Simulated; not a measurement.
AsP:

```
As P
1.0
     1.84263    1.06384    3.32627
    -1.84263    1.06384    3.32627
     0.00000   -2.12769    3.32627
As P
1 1
Cartesian
  0.0000 0.0000 7.7089
  0.0000 0.0000 2.2700
```

The cell comes from a database or a generator and needn't be the stable form of this composition.

| Property | Result |
| --- | --- |
| Program | unnamed code |
| Task | relaxation of cell and atoms |
| Functional | PBEsol |
| Potentials or basis | built-in PAW |
| Cutoff | 420 eV (not typed: the program's choice for these potentials) |
| k mesh | 9 × 9 × 9 |
| Occupations | fermi-dirac, width 0.05 eV |
| Spin | no spin polarisation |

At the start: volume 19.56 Å³/atom.

**Question.** Where does the relaxation end?

**Answer.** It ends after 6 steps and the volume is 18.26 Å³/atom (-6.6 %); space group R3m (No. 160, to 0.05 Å).

Step by step:
| step | energy change (eV) | largest force (eV/Å) | volume (Å³) |
| --- | --- | --- | --- |
| 1 | 0.0000 | 0.0359 | 39.12 |
| 2 | -0.0245 | 0.1297 | 36.13 |
| 3 | -0.0294 | 0.0088 | 36.60 |
| 4 | -0.0296 | 0.0085 | 36.54 |
| 5 | -0.0296 | 0.0034 | 36.53 |
| 6 | -0.0292 | 0.0034 | 36.53 |

Final structure:
```cif
data_structure
_symmetry_space_group_name_H-M 'P 1'
_symmetry_Int_Tables_number 1
_cell_length_a 3.8253
_cell_length_b 3.8253
_cell_length_c 3.8253
_cell_angle_alpha 56.660
_cell_angle_beta 56.660
_cell_angle_gamma 56.660
_cell_volume 36.53
loop_
_atom_site_label
_atom_site_type_symbol
_atom_site_fract_x
_atom_site_fract_y
_atom_site_fract_z
_atom_site_occupancy
As1 As 0.76968 0.76968 0.76968 1
P1 P 0.23032 0.23032 0.23032 1
```

Caveat: the plane-wave basis is chosen anew once the cell has moved, so the energies of steps on either side of that aren't comparable; the PAW data sets come from PBE, with cores solved anew for the run's functional, which leaves a small shift of forces and pressure.

The PBEsol cell relaxation behind this (2 atoms in its input) took 19 s of wall time on 2 threads of AMD EPYC 7R43 (Zen 3), with a peak memory of 0.43 GiB. Launch command: `dft run input.yaml --threads 2 --pin off --max-ram 5632MiB --backend cpu --events-out ev --progress --plain --runs-dir out`. The host was shared, so the time is rough. The program was a development build.
